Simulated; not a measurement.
# CuTe (Pmmn): one cell, many starting occupations (series 2)

DFT+U has many self-consistent solutions. How far apart do the states of CuTe (Pmmn) lie when only the starting occupations change? Cell and atoms stay fixed.

Program: an electronic-structure code. Level of theory: DFT PBE+U (U_eff = 4 eV on Cu d, around-mean-field double counting), plane waves, PAW. These are calculated values, not measurements.

## Step 1: Starting point

The structure is orthorhombic, space group Pmmn (No. 59). Conventional cell: a = 3.100 Å, b = 4.020 Å, c = 6.860 Å, α = 90.00°, β = 90.00°, γ = 90.00°. Cu (site symmetry mm2) has 4 Te at 2.54 to 2.73 Å and 4 Cu at 2.63 Å as nearest neighbours. Te (site symmetry mm2) has 4 Cu at 2.54 to 2.73 Å as nearest neighbours.

Structure file:

```
CELL_PARAMETERS angstrom
3.10000 0.00000 6.86000
0.00000 4.02000 0.00000
0.00000 0.00000 13.72000
ATOMIC_POSITIONS crystal
Cu 0.00000 0.50000 0.22450
Cu 0.50000 0.00000 0.02550
Te 0.00000 0.00000 0.11150
Te 0.50000 0.50000 0.13850
Cu 0.00000 0.50000 0.72450
Cu 0.50000 0.00000 0.52550
Te 0.00000 0.00000 0.61150
Te 0.50000 0.50000 0.63850
```

Magnetic order typed: antiferromagnetic, doubled cell 1/2 0 1/2.

The runs: random orbitals: single harmonics, second filling; random orbitals: fully mixed, first filling; random orbitals: single harmonics, first filling; random orbitals: fully mixed, one electron more; random orbitals: drawn by pairs, first filling.

An earlier series on this cell reached its lowest free state from «random orbitals: drawn by pairs, first filling», perhaps among other starts (it ended without moments).

## Step 2: Random orbitals: single harmonics, second filling

The input, input.yaml:

```yaml
crystal:
  lattice:
    - [3.09999976, 0.0, 6.85999947]
    - [0.0, 4.01999969, 0.0]
    - [0.0, 0.0, 13.71999894]
  atoms:
    - { symbol: Cu, position: [0.0, 0.5, 0.2245], spin: 1.0 }
    - { symbol: Cu, position: [0.5, 0.0, 0.0255], spin: 1.0 }
    - { symbol: Te, position: [0.0, 0.0, 0.1115] }
    - { symbol: Te, position: [0.5, 0.5, 0.1385] }
    - { symbol: Cu, position: [0.0, 0.5, 0.7245], spin: -1.0 }
    - { symbol: Cu, position: [0.5, 0.0, 0.5255], spin: -1.0 }
    - { symbol: Te, position: [0.0, 0.0, 0.6115] }
    - { symbol: Te, position: [0.5, 0.5, 0.6385] }
basis:
  ecutwfc: 420
  ecutrho_ratio: 4
kpoints:
  mp_grid: { grid: [6, 5, 6] }
hamiltonian:
  xc: pbe
  hubbard:
    sites:
      - { site: 0, l: d, u_eff: 4.0, starting_ns: [{ spin: up, occupation_matrix: s0up }, { spin: down, occupation_matrix: s0down }] }
      - { site: 1, l: d, u_eff: 4.0, starting_ns: [{ spin: up, occupation_matrix: s1up }, { spin: down, occupation_matrix: s1down }] }
      - { site: 4, l: d, u_eff: 4.0, starting_ns: [{ spin: up, occupation_matrix: s4up }, { spin: down, occupation_matrix: s4down }] }
      - { site: 5, l: d, u_eff: 4.0, starting_ns: [{ spin: up, occupation_matrix: s5up }, { spin: down, occupation_matrix: s5down }] }
    double_counting: amf
    occupation_matrices:
      s0up:
        matrix:
          - [0.97, 0.0, 0.0, 0.0, 0.0]
          - [0.0, 0.97, 0.0, 0.0, 0.0]
          - [0.0, 0.0, 0.97, 0.0, 0.0]
          - [0.0, 0.0, 0.0, 0.97, 0.0]
          - [0.0, 0.0, 0.0, 0.0, 0.97]
      s0down:
        matrix:
          - [0.97, 0.0, 0.0, 0.0, 0.0]
          - [0.0, 0.97, 0.0, 0.0, 0.0]
          - [0.0, 0.0, 0.97, 0.0, 0.0]
          - [0.0, 0.0, 0.0, 0.97, 0.0]
          - [0.0, 0.0, 0.0, 0.0, 0.02]
      s1up:
        matrix:
          - [0.97, 0.0, 0.0, 0.0, 0.0]
          - [0.0, 0.97, 0.0, 0.0, 0.0]
          - [0.0, 0.0, 0.97, 0.0, 0.0]
          - [0.0, 0.0, 0.0, 0.97, 0.0]
          - [0.0, 0.0, 0.0, 0.0, 0.97]
      s1down:
        matrix:
          - [0.97, 0.0, 0.0, 0.0, 0.0]
          - [0.0, 0.97, 0.0, 0.0, 0.0]
          - [0.0, 0.0, 0.97, 0.0, 0.0]
          - [0.0, 0.0, 0.0, 0.97, 0.0]
          - [0.0, 0.0, 0.0, 0.0, 0.02]
      s4up:
        matrix:
          - [0.97, 0.0, 0.0, 0.0, 0.0]
          - [0.0, 0.97, 0.0, 0.0, 0.0]
          - [0.0, 0.0, 0.97, 0.0, 0.0]
          - [0.0, 0.0, 0.0, 0.97, 0.0]
          - [0.0, 0.0, 0.0, 0.0, 0.02]
      s4down:
        matrix:
          - [0.97, 0.0, 0.0, 0.0, 0.0]
          - [0.0, 0.97, 0.0, 0.0, 0.0]
          - [0.0, 0.0, 0.97, 0.0, 0.0]
          - [0.0, 0.0, 0.0, 0.97, 0.0]
          - [0.0, 0.0, 0.0, 0.0, 0.97]
      s5up:
        matrix:
          - [0.97, 0.0, 0.0, 0.0, 0.0]
          - [0.0, 0.97, 0.0, 0.0, 0.0]
          - [0.0, 0.0, 0.97, 0.0, 0.0]
          - [0.0, 0.0, 0.0, 0.97, 0.0]
          - [0.0, 0.0, 0.0, 0.0, 0.02]
      s5down:
        matrix:
          - [0.97, 0.0, 0.0, 0.0, 0.0]
          - [0.0, 0.97, 0.0, 0.0, 0.0]
          - [0.0, 0.0, 0.97, 0.0, 0.0]
          - [0.0, 0.0, 0.0, 0.97, 0.0]
          - [0.0, 0.0, 0.0, 0.0, 0.97]
    ns_hold: until_converged
scf:
  occupations: { method: gaussian, width: 0.05 }
  lower_state_search: "off"
  max_iter: 150
output:
  forces: true
  stress: true
  eigenvalues: true
  populations: true
  hubbard:
    sites:
      - { site: 0, l: d }
      - { site: 1, l: d }
      - { site: 4, l: d }
      - { site: 5, l: d }
magnetization:
  spin_polarized: true
```

The typed matrices put 0.97 on the chosen orbitals and 0.02 on the others, and are held until the SCF converges, then released.

Started as:

```
$ dft run input.yaml --threads 4 --pin off --max-ram 6144MiB --backend cpu --events-out ev --progress --plain --runs-dir out
```

The log of the run, shortened:

```text
Warning: RAYON_NUM_THREADS=4 ignored (pool sized by the plan → 4); use --threads N
Cu: projections on atomic orbitals take those of the free atom [Ne] 3s2 3p6 3d10 4s1, of charge +0.00 (hamiltonian.pseudopotentials.projection_atoms); the dataset's partial waves leave at most 2.0e-6 of an orbital's norm unspanned inside its sphere
Te: projections on atomic orbitals take those of the free atom [Kr] 4d10 5s2 5p4, of charge +0.00 (hamiltonian.pseudopotentials.projection_atoms); the dataset's partial waves leave at most 7.8e-6 of an orbital's norm unspanned inside its sphere
[...]
Pseudopotentials: kind: paw
Pseudopotential: Cu, paw, valence charge 19, recommended cutoff 420 eV (normal), Cu.paw
Pseudopotential: Te, paw, valence charge 16, recommended cutoff 420 eV (normal), Te.paw
Functional definition: PBE
[...]
Crystal: 8 atoms, lattice volume = 170.979 Å³
Basis set: ecut = 420 eV, 3361 PW (Γ), exchange–correlation on 108×54×192 points (8 copies of the dense FFT grid, shifted against one another)
Bands: 87, of which v1, the nominal top of the filled ones, is band 70 counted from 1 (69 counted from 0)
Symmetry: 4 space group operations
Space group: P21/m (ITA 11), of the structure as read, at distance tolerance 5.6e-5 Å
Magnetic group: BNS 11.55 (UNI 62), of the structure as read, at distance tolerance 5.6e-5 Å
k-points: 60 of 180
[...]
Starting moments: Σ|m| = 4 μB on 4 of 8 sites
Starting magnetic order: antiferromagnet; a translation exchanges its spin sublattices: spin-degenerate at every k-point
[...]
WARN: the starting moments were not kept: the SCF closed with an absolute magnetisation of 7.4e-6 μB, where they sum to 4 μB in size (4 sites). That is at most 0.1 of that sum. Measured as dr2_m measures the in/out step, that magnetisation stands 2.8e-12 eV from none, at or under the [...]
WARN: hamiltonian.hubbard: on 4 of 8 specified blocks the occupation matrix of this SCF's result fails the test of the specified filling. At site 0 ↓ (sites count from 0 in the list of atoms of the cell that this SCF solves) the least filled combination of the orbitals specified full has [...]
  Cu1 d_3D: site group C2v (mm2)
  Cu1 d_3D up     Tr n = 4.8915  λ = 0.956 0.979 0.981 0.984 0.991  [yz 1.00 B2(1.00) | xy 1.00 A2(1.00) | xz 1.00 B1(1.00) | z2 1.00 A1(1.00) | x2-y2 1.00 A1(1.00)]
  Cu1 d_3D dn     Tr n = 4.8915  λ = 0.956 0.979 0.981 0.984 0.991  [yz 1.00 B2(1.00) | xy 1.00 A2(1.00) | xz 1.00 B1(1.00) | z2 1.00 A1(1.00) | x2-y2 1.00 A1(1.00)]
  specified occupation → Cu1 d_3D up: matrix, ‖Δ‖_F = 0.0326, Tr Δ = -0.0415, displaced = 0.0351, d_λ = 0.0326; orbital distance = 0.0000
  specified occupation → Cu1 d_3D dn: matrix, ‖Δ‖_F = 0.9600, Tr Δ = -0.9915, displaced = 0.5101, d_λ = 0.9361; orbital distance = 1.4142
  Cu4 d_3D: site group C2v (mm2)
  Cu4 d_3D up     Tr n = 4.8915  λ = 0.956 0.979 0.981 0.984 0.991  [yz 1.00 B2(1.00) | xy 1.00 A2(1.00) | xz 1.00 B1(1.00) | z2 1.00 A1(1.00) | x2-y2 1.00 A1(1.00)]
  Cu4 d_3D dn     Tr n = 4.8915  λ = 0.956 0.979 0.981 0.984 0.991  [yz 1.00 B2(1.00) | xy 1.00 A2(1.00) | xz 1.00 B1(1.00) | z2 1.00 A1(1.00) | x2-y2 1.00 A1(1.00)]
  specified occupation → Cu4 d_3D up: matrix, ‖Δ‖_F = 0.9600, Tr Δ = -0.9915, displaced = 0.5101, d_λ = 0.9361; orbital distance = 1.4142
  specified occupation → Cu4 d_3D dn: matrix, ‖Δ‖_F = 0.0326, Tr Δ = -0.0415, displaced = 0.0351, d_λ = 0.0326; orbital distance = 0.0000
  Cu5 d_3D: site group C2v (mm2)
  Cu5 d_3D up     Tr n = 4.8915  λ = 0.956 0.979 0.981 0.984 0.991  [yz 1.00 B2(1.00) | xy 1.00 A2(1.00) | xz 1.00 B1(1.00) | z2 1.00 A1(1.00) | x2-y2 1.00 A1(1.00)]
  Cu5 d_3D dn     Tr n = 4.8915  λ = 0.956 0.979 0.981 0.984 0.991  [yz 1.00 B2(1.00) | xy 1.00 A2(1.00) | xz 1.00 B1(1.00) | z2 1.00 A1(1.00) | x2-y2 1.00 A1(1.00)]
  specified occupation → Cu5 d_3D up: matrix, ‖Δ‖_F = 0.9600, Tr Δ = -0.9915, displaced = 0.5101, d_λ = 0.9361; orbital distance = 1.4142
  specified occupation → Cu5 d_3D dn: matrix, ‖Δ‖_F = 0.0326, Tr Δ = -0.0415, displaced = 0.0351, d_λ = 0.0326; orbital distance = 0.0000
  Tr n, λ and their labels are of the run-group-symmetrised matrices; stabiliser: 32 of 32 elements of G0×{1,Θ} (closed), max defect 1.3e-7 at τ = 2.6e-5
```

It took 68 s on 4 threads of Arm Neoverse V2, shared host; peak memory 1.7 GiB.

Result: no gap, pressure 5.6 GPa, no moment over 0.05 μB in any sphere, largest force component 0.53 eV/Å, 4 symmetry operations imposed. The program reports that the typed filling wasn't kept.

The shells' filling, with natural orbitals sorted by occupation:

| shell | channel | electrons | over 0.8 | 0.2 to 0.8 | under 0.2 |
| --- | --- | --- | --- | --- | --- |
| Cu 3d (atom 1) | up | 4.89 | 5 | 0 | 0 |
| Cu 3d (atom 1) | down | 4.89 | 5 | 0 | 0 |

## Step 3: Random orbitals: fully mixed, first filling

input.yaml, as its differences from that of step 2:

```diff
@@ -38,7 +38,7 @@
         matrix:
-          - [0.97, 0.0, 0.0, 0.0, 0.0]
-          - [0.0, 0.97, 0.0, 0.0, 0.0]
-          - [0.0, 0.0, 0.97, 0.0, 0.0]
-          - [0.0, 0.0, 0.0, 0.97, 0.0]
-          - [0.0, 0.0, 0.0, 0.0, 0.02]
+          - [0.91481, -0.05289, 0.11268, 0.12188, -0.13797]
+          - [-0.05289, 0.91931, 0.10798, 0.1168, -0.13222]
+          - [0.11268, 0.10798, 0.73995, -0.24883, 0.28169]
+          - [0.12188, 0.1168, -0.24883, 0.70086, 0.30469]
+          - [-0.13797, -0.13222, 0.28169, 0.30469, 0.62507]
       s1up:
@@ -52,14 +52,14 @@
         matrix:
-          - [0.97, 0.0, 0.0, 0.0, 0.0]
-          - [0.0, 0.97, 0.0, 0.0, 0.0]
-          - [0.0, 0.0, 0.97, 0.0, 0.0]
-          - [0.0, 0.0, 0.0, 0.97, 0.0]
-          - [0.0, 0.0, 0.0, 0.0, 0.02]
+          - [0.91481, -0.05289, 0.11268, 0.12188, -0.13797]
+          - [-0.05289, 0.91931, 0.10798, 0.1168, -0.13222]
+          - [0.11268, 0.10798, 0.73995, -0.24883, 0.28169]
+          - [0.12188, 0.1168, -0.24883, 0.70086, 0.30469]
+          - [-0.13797, -0.13222, 0.28169, 0.30469, 0.62507]
       s4up:
         matrix:
-          - [0.97, 0.0, 0.0, 0.0, 0.0]
-          - [0.0, 0.97, 0.0, 0.0, 0.0]
-          - [0.0, 0.0, 0.97, 0.0, 0.0]
-          - [0.0, 0.0, 0.0, 0.97, 0.0]
-          - [0.0, 0.0, 0.0, 0.0, 0.02]
+          - [0.91481, -0.05289, 0.11268, 0.12188, -0.13797]
+          - [-0.05289, 0.91931, 0.10798, 0.1168, -0.13222]
+          - [0.11268, 0.10798, 0.73995, -0.24883, 0.28169]
+          - [0.12188, 0.1168, -0.24883, 0.70086, 0.30469]
+          - [-0.13797, -0.13222, 0.28169, 0.30469, 0.62507]
       s4down:
@@ -73,7 +73,7 @@
         matrix:
-          - [0.97, 0.0, 0.0, 0.0, 0.0]
-          - [0.0, 0.97, 0.0, 0.0, 0.0]
-          - [0.0, 0.0, 0.97, 0.0, 0.0]
-          - [0.0, 0.0, 0.0, 0.97, 0.0]
-          - [0.0, 0.0, 0.0, 0.0, 0.02]
+          - [0.91481, -0.05289, 0.11268, 0.12188, -0.13797]
+          - [-0.05289, 0.91931, 0.10798, 0.1168, -0.13222]
+          - [0.11268, 0.10798, 0.73995, -0.24883, 0.28169]
+          - [0.12188, 0.1168, -0.24883, 0.70086, 0.30469]
+          - [-0.13797, -0.13222, 0.28169, 0.30469, 0.62507]
       s5down:
```

The typed matrices put 0.97 on the chosen orbitals and 0.02 on the others, and are held until the SCF converges, then released.

Started as:

```
$ dft run input.yaml --threads 4 --pin off --max-ram 6144MiB --backend cpu --events-out ev --progress --plain --runs-dir out
```

The log of the run, shortened:

```text
Warning: crystal.symmetry: narrowed to the stabiliser of the occupation matrices — unitary ops 4 → 2, anti-unitary 4 → 2; lowered by the specified shells (site 0, l: d), (site 1, l: d), (site 4, l: d), (site 5, l: d); largest admitted image defect 4.4e-16, smallest excluded 6.1e-1 — at a [...]
Warning: RAYON_NUM_THREADS=4 ignored (pool sized by the plan → 4); use --threads N
Cu: projections on atomic orbitals take those of the free atom [Ne] 3s2 3p6 3d10 4s1, of charge +0.00 (hamiltonian.pseudopotentials.projection_atoms); the dataset's partial waves leave at most 2.0e-6 of an orbital's norm unspanned inside its sphere
Te: projections on atomic orbitals take those of the free atom [Kr] 4d10 5s2 5p4, of charge +0.00 (hamiltonian.pseudopotentials.projection_atoms); the dataset's partial waves leave at most 7.8e-6 of an orbital's norm unspanned inside its sphere
[...]
Pseudopotentials: kind: paw
Pseudopotential: Cu, paw, valence charge 19, recommended cutoff 420 eV (normal), Cu.paw
Pseudopotential: Te, paw, valence charge 16, recommended cutoff 420 eV (normal), Te.paw
Functional definition: PBE
[...]
Crystal: 8 atoms, lattice volume = 170.979 Å³
Basis set: ecut = 420 eV, 3361 PW (Γ), exchange–correlation on 108×54×192 points (8 copies of the dense FFT grid, shifted against one another)
[...]
WARN: the starting moments were not kept: the SCF closed with an absolute magnetisation of 9.9e-6 μB, where they sum to 4 μB in size (4 sites). That is at most 0.1 of that sum. Measured as dr2_m measures the in/out step, that magnetisation stands 4.5e-12 eV from none, at or under the [...]
WARN: hamiltonian.hubbard: on 4 of 8 specified blocks the occupation matrix of this SCF's result fails the test of the specified filling. At site 0 ↓ (sites count from 0 in the list of atoms of the cell that this SCF solves) the least filled combination of the orbitals specified full has [...]
  specified occupation → Cu1 d_3D dn: matrix, ‖Δ‖_F = 0.9578, Tr Δ = -0.9915, displaced = 0.5036, d_λ = 0.9361; orbital distance = 1.2311
  Cu4 d_3D: site group C2v (mm2)
  Cu4 d_3D up     Tr n = 4.8915  λ = 0.956 0.979 0.981 0.984 0.991  [yz 1.00 B2(1.00) | xy 1.00 A2(1.00) | xz 1.00 B1(1.00) | z2 1.00 A1(1.00) | x2-y2 1.00 A1(1.00)]
  Cu4 d_3D dn     Tr n = 4.8915  λ = 0.956 0.979 0.981 0.984 0.991  [yz 1.00 B2(1.00) | xy 1.00 A2(1.00) | xz 1.00 B1(1.00) | z2 1.00 A1(1.00) | x2-y2 1.00 A1(1.00)]
  specified occupation → Cu4 d_3D up: matrix, ‖Δ‖_F = 0.9578, Tr Δ = -0.9915, displaced = 0.5036, d_λ = 0.9361; orbital distance = 1.2311
  specified occupation → Cu4 d_3D dn: matrix, ‖Δ‖_F = 0.0326, Tr Δ = -0.0415, displaced = 0.0351, d_λ = 0.0326; orbital distance = 0.0000
  Cu5 d_3D: site group C2v (mm2)
  Cu5 d_3D up     Tr n = 4.8915  λ = 0.956 0.979 0.981 0.984 0.991  [yz 1.00 B2(1.00) | xy 1.00 A2(1.00) | xz 1.00 B1(1.00) | z2 1.00 A1(1.00) | x2-y2 1.00 A1(1.00)]
  Cu5 d_3D dn     Tr n = 4.8915  λ = 0.956 0.979 0.981 0.984 0.991  [yz 1.00 B2(1.00) | xy 1.00 A2(1.00) | xz 1.00 B1(1.00) | z2 1.00 A1(1.00) | x2-y2 1.00 A1(1.00)]
  specified occupation → Cu5 d_3D up: matrix, ‖Δ‖_F = 0.9578, Tr Δ = -0.9915, displaced = 0.5036, d_λ = 0.9361; orbital distance = 1.2311
  specified occupation → Cu5 d_3D dn: matrix, ‖Δ‖_F = 0.0326, Tr Δ = -0.0415, displaced = 0.0351, d_λ = 0.0326; orbital distance = 0.0000
  Tr n, λ and their labels are of the run-group-symmetrised matrices; stabiliser: 32 of 32 elements of G0×{1,Θ} (closed), max defect 1.9e-7 at τ = 1.7e-4
```

It took 2.2 min on 4 threads of Arm Neoverse V2, shared host; peak memory 2.3 GiB.

End state: no gap, pressure 5.6 GPa, no moment over 0.05 μB in any sphere, largest force component 0.53 eV/Å, 2 symmetry operations imposed. The program reports that the typed filling wasn't kept.

The shells' filling, with natural orbitals sorted by occupation:

| shell | channel | electrons | over 0.8 | 0.2 to 0.8 | under 0.2 |
| --- | --- | --- | --- | --- | --- |
| Cu 3d (atom 1) | up | 4.89 | 5 | 0 | 0 |
| Cu 3d (atom 1) | down | 4.89 | 5 | 0 | 0 |

## Step 4: Random orbitals: single harmonics, first filling

input.yaml, as its differences from that of step 3:

```diff
@@ -38,7 +38,7 @@
         matrix:
-          - [0.91481, -0.05289, 0.11268, 0.12188, -0.13797]
-          - [-0.05289, 0.91931, 0.10798, 0.1168, -0.13222]
-          - [0.11268, 0.10798, 0.73995, -0.24883, 0.28169]
-          - [0.12188, 0.1168, -0.24883, 0.70086, 0.30469]
-          - [-0.13797, -0.13222, 0.28169, 0.30469, 0.62507]
+          - [0.97, 0.0, 0.0, 0.0, 0.0]
+          - [0.0, 0.02, 0.0, 0.0, 0.0]
+          - [0.0, 0.0, 0.97, 0.0, 0.0]
+          - [0.0, 0.0, 0.0, 0.97, 0.0]
+          - [0.0, 0.0, 0.0, 0.0, 0.97]
       s1up:
@@ -52,14 +52,14 @@
         matrix:
-          - [0.91481, -0.05289, 0.11268, 0.12188, -0.13797]
-          - [-0.05289, 0.91931, 0.10798, 0.1168, -0.13222]
-          - [0.11268, 0.10798, 0.73995, -0.24883, 0.28169]
-          - [0.12188, 0.1168, -0.24883, 0.70086, 0.30469]
-          - [-0.13797, -0.13222, 0.28169, 0.30469, 0.62507]
+          - [0.97, 0.0, 0.0, 0.0, 0.0]
+          - [0.0, 0.02, 0.0, 0.0, 0.0]
+          - [0.0, 0.0, 0.97, 0.0, 0.0]
+          - [0.0, 0.0, 0.0, 0.97, 0.0]
+          - [0.0, 0.0, 0.0, 0.0, 0.97]
       s4up:
         matrix:
-          - [0.91481, -0.05289, 0.11268, 0.12188, -0.13797]
-          - [-0.05289, 0.91931, 0.10798, 0.1168, -0.13222]
-          - [0.11268, 0.10798, 0.73995, -0.24883, 0.28169]
-          - [0.12188, 0.1168, -0.24883, 0.70086, 0.30469]
-          - [-0.13797, -0.13222, 0.28169, 0.30469, 0.62507]
+          - [0.97, 0.0, 0.0, 0.0, 0.0]
+          - [0.0, 0.02, 0.0, 0.0, 0.0]
+          - [0.0, 0.0, 0.97, 0.0, 0.0]
+          - [0.0, 0.0, 0.0, 0.97, 0.0]
+          - [0.0, 0.0, 0.0, 0.0, 0.97]
       s4down:
@@ -73,7 +73,7 @@
         matrix:
-          - [0.91481, -0.05289, 0.11268, 0.12188, -0.13797]
-          - [-0.05289, 0.91931, 0.10798, 0.1168, -0.13222]
-          - [0.11268, 0.10798, 0.73995, -0.24883, 0.28169]
-          - [0.12188, 0.1168, -0.24883, 0.70086, 0.30469]
-          - [-0.13797, -0.13222, 0.28169, 0.30469, 0.62507]
+          - [0.97, 0.0, 0.0, 0.0, 0.0]
+          - [0.0, 0.02, 0.0, 0.0, 0.0]
+          - [0.0, 0.0, 0.97, 0.0, 0.0]
+          - [0.0, 0.0, 0.0, 0.97, 0.0]
+          - [0.0, 0.0, 0.0, 0.0, 0.97]
       s5down:
```

The typed matrices put 0.97 on the chosen orbitals and 0.02 on the others, and are held until the SCF converges, then released.

Started as:

```
$ dft run input.yaml --threads 4 --pin off --max-ram 6144MiB --backend cpu --events-out ev --progress --plain --runs-dir out
```

The log of the run, shortened:

```text
Warning: RAYON_NUM_THREADS=4 ignored (pool sized by the plan → 4); use --threads N
Cu: projections on atomic orbitals take those of the free atom [Ne] 3s2 3p6 3d10 4s1, of charge +0.00 (hamiltonian.pseudopotentials.projection_atoms); the dataset's partial waves leave at most 2.0e-6 of an orbital's norm unspanned inside its sphere
Te: projections on atomic orbitals take those of the free atom [Kr] 4d10 5s2 5p4, of charge +0.00 (hamiltonian.pseudopotentials.projection_atoms); the dataset's partial waves leave at most 7.8e-6 of an orbital's norm unspanned inside its sphere
[...]
Pseudopotentials: kind: paw
Pseudopotential: Cu, paw, valence charge 19, recommended cutoff 420 eV (normal), Cu.paw
Pseudopotential: Te, paw, valence charge 16, recommended cutoff 420 eV (normal), Te.paw
Functional definition: PBE
[...]
Crystal: 8 atoms, lattice volume = 170.979 Å³
Basis set: ecut = 420 eV, 3361 PW (Γ), exchange–correlation on 108×54×192 points (8 copies of the dense FFT grid, shifted against one another)
Bands: 87, of which v1, the nominal top of the filled ones, is band 70 counted from 1 (69 counted from 0)
Symmetry: 4 space group operations
[...]
WARN: the starting moments were not kept: the SCF closed with an absolute magnetisation of 1.4e-5 μB, where they sum to 4 μB in size (4 sites). That is at most 0.1 of that sum. Measured as dr2_m measures the in/out step, that magnetisation stands 2.4e-11 eV from none, at or under the [...]
WARN: hamiltonian.hubbard: on 4 of 8 specified blocks the occupation matrix of this SCF's result fails the test of the specified filling. At site 0 ↓ (sites count from 0 in the list of atoms of the cell that this SCF solves) the least filled combination of the orbitals specified full has [...]
  specified occupation → Cu1 d_3D dn: matrix, ‖Δ‖_F = 0.9616, Tr Δ = -0.9915, displaced = 0.5101, d_λ = 0.9361; orbital distance = 1.4142
  Cu4 d_3D: site group C2v (mm2)
  Cu4 d_3D up     Tr n = 4.8915  λ = 0.956 0.979 0.981 0.984 0.991  [yz 1.00 B2(1.00) | 4× z2 0.25 A1(0.50)]
  Cu4 d_3D dn     Tr n = 4.8915  λ = 0.956 0.979 0.981 0.984 0.991  [yz 1.00 B2(1.00) | 4× z2 0.25 A1(0.50)]
  specified occupation → Cu4 d_3D up: matrix, ‖Δ‖_F = 0.9616, Tr Δ = -0.9915, displaced = 0.5101, d_λ = 0.9361; orbital distance = 1.4142
  specified occupation → Cu4 d_3D dn: matrix, ‖Δ‖_F = 0.0326, Tr Δ = -0.0415, displaced = 0.0351, d_λ = 0.0326; orbital distance = 0.0000
  Cu5 d_3D: site group C2v (mm2)
  Cu5 d_3D up     Tr n = 4.8915  λ = 0.956 0.979 0.981 0.984 0.991  [yz 1.00 B2(1.00) | 4× z2 0.25 A1(0.50)]
  Cu5 d_3D dn     Tr n = 4.8915  λ = 0.956 0.979 0.981 0.984 0.991  [yz 1.00 B2(1.00) | 4× z2 0.25 A1(0.50)]
  specified occupation → Cu5 d_3D up: matrix, ‖Δ‖_F = 0.9616, Tr Δ = -0.9915, displaced = 0.5101, d_λ = 0.9361; orbital distance = 1.4142
  specified occupation → Cu5 d_3D dn: matrix, ‖Δ‖_F = 0.0326, Tr Δ = -0.0415, displaced = 0.0351, d_λ = 0.0326; orbital distance = 0.0000
  Tr n, λ and their labels are of the run-group-symmetrised matrices; stabiliser: 32 of 32 elements of G0×{1,Θ} (closed), max defect 5.3e-7 at τ = 3.6e-3
```

Wall time 68 s (4 threads of Arm Neoverse V2, shared host); peak memory 1.7 GiB.

End state: no gap, pressure 5.6 GPa, no moment over 0.05 μB in any sphere, largest force component 0.53 eV/Å, 4 symmetry operations imposed. The program reports that the typed filling wasn't kept.

How the shells are filled (orbitals counted by the eigenvalues of the occupation matrices):

| shell | channel | electrons | over 0.8 | 0.2 to 0.8 | under 0.2 |
| --- | --- | --- | --- | --- | --- |
| Cu 3d (atom 1) | up | 4.89 | 5 | 0 | 0 |
| Cu 3d (atom 1) | down | 4.89 | 5 | 0 | 0 |

(Part 1 of 2 ends here.)
